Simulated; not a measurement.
# Ge: an alloy series on one sublattice

Ge, P6_3/mmc, a = 4.058 Å, c = 6.693 Å. This isn't the element's structure at ambient conditions. The program: PBE, PAW, 420 eV, Γ-centred 10×6×6 mesh on 8 atoms, Gaussian smearing 0.10 eV; no spin polarisation. Si replaces Ge on a share x of its sites in ordered cells of 8 atoms, relaxed within their symmetry; both ends keep this structure, and each row is the lowest of the orders tried at that x (1 to 2). The mixing energy is per mixed site over the two ends. Neither end has its usual structure, and against the stable forms the mixing energies would lie higher. A gap is open only at x = 0.50, 0.75, 1.00; the other cells are metals at this level or have one under the smearing (x = 0.25), too small to resolve.

```tsv
x	mixing energy (meV/site)	V (Å³/atom)
0.000	0.0	23.863
0.125	8.8	23.344
0.250	?	?
0.500	15.8	21.951
0.750	11.4	21.161
1.000	0.0	20.445
```

Problem. Fit the regular-solution form ΔH = Ω x(1 − x), and V = the straight line between the end volumes + b x(1 − x), to the other rows and predict the missing row.

Solution. With w = x(1 − x): x = 0.125, w = 0.1094, ΔH/w = 80, excess volume -0.092; x = 0.500, w = 0.2500, ΔH/w = 63, excess volume -0.203; x = 0.750, w = 0.1875, ΔH/w = 61, excess volume -0.138. Least squares through zero (Σ w·y / Σ w²) gives Ω = 64.31 meV and b = -0.7914 Å³. ΔH/w isn't constant, so Ω is only an average. At face value a random solution would unmix below Ω/2k_B = 370 K. The orders tried at one x differ by up to 3 meV/site, and taking the lowest tends to put Ω under a random alloy's. At x = 0.250, w = 0.1875: ΔH = 12.1 meV/site and V = 22.860 Å³/atom (computed 22.866). The run gave 14.0 meV/site, so the fit is 1.9 meV/site too low, within twice the rms miss on the fitted rows (1.1 meV/site): the form describes this series only roughly.

The computed energies at x = 0.250 and 0.750 differ by 2.6 meV/site, which can't be told from the effect of order: the orders tried at one x differ by up to 3 meV/site.

Cost: 8 runs of about 26 core-minutes in all, on Intel Xeon 6975P-C (Granite Rapids) (shared hosts).